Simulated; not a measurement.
**CuCl, one cell by several methods**

```
CELL_PARAMETERS angstrom
0.00000 2.55590 2.55590
2.55590 0.00000 2.55590
2.55590 2.55590 0.00000
ATOMIC_POSITIONS crystal
Cu 0.00000 0.00000 0.00000
Cl 0.50000 0.50000 0.50000
```

Atom numbers follow the list: Cu1, Cl2.

The cell is the one relaxed in the Materials Project (mp-571386), not relaxed further here; entries there can be hypothetical.

All numbers are computed: DFT, r2SCAN, PAW with the program's default frozen-core files, scalar-relativistic; DFT, r2SCAN, all-electron LAPW, scalar-relativistic.

For PAW: a Γ-centred 9×9×9 k mesh, Fermi–Dirac smearing of 0.02 eV, cutoff 500 eV, no spin polarisation; the PAW files were made with PBE, and the program remakes their frozen cores for this functional. LAPW targets a basis error of 0.5 meV/atom. The runs share mesh, smearing and spin set-up. Plane-wave (PAW) pressures include the program's estimate of the Pulay term.

Stress and pressure are positive in compression.

Levels count from the top of the valence band.

PAW results:

```tsv
quantity	PAW
pressure (GPa)	-1.16
band gap (eV)	0.852
highest filled level at K (eV)	-0.816
lowest empty level at K (eV)	2.703
highest filled level at W (eV)	-0.962
lowest empty level at W (eV)	3.589
highest filled level at Γ (eV)	-1.566
lowest empty level at Γ (eV)	0.852
```

Task: What does full-potential LAPW give for the same quantities?

Result: 
```tsv
quantity	LAPW
pressure (GPa)	-1.20
band gap (eV)	0.846
highest filled level at K (eV)	-0.814
lowest empty level at K (eV)	2.700
highest filled level at W (eV)	-0.960
lowest empty level at W (eV)	3.586
highest filled level at Γ (eV)	-1.563
lowest empty level at Γ (eV)	0.846
```

Time and hardware: of two timed runs behind this (inputs of 2 atoms), the shorter took 8 s of wall time and the longer 12 s, on one thread of Intel Xeon 6975P-C (Granite Rapids). Launch command: `dft run input.yaml --threads 1 --pin off --max-ram 2048MiB --backend cpu --events-out ev --progress --plain --runs-dir out`. The hosts were shared, and the program was a development build.
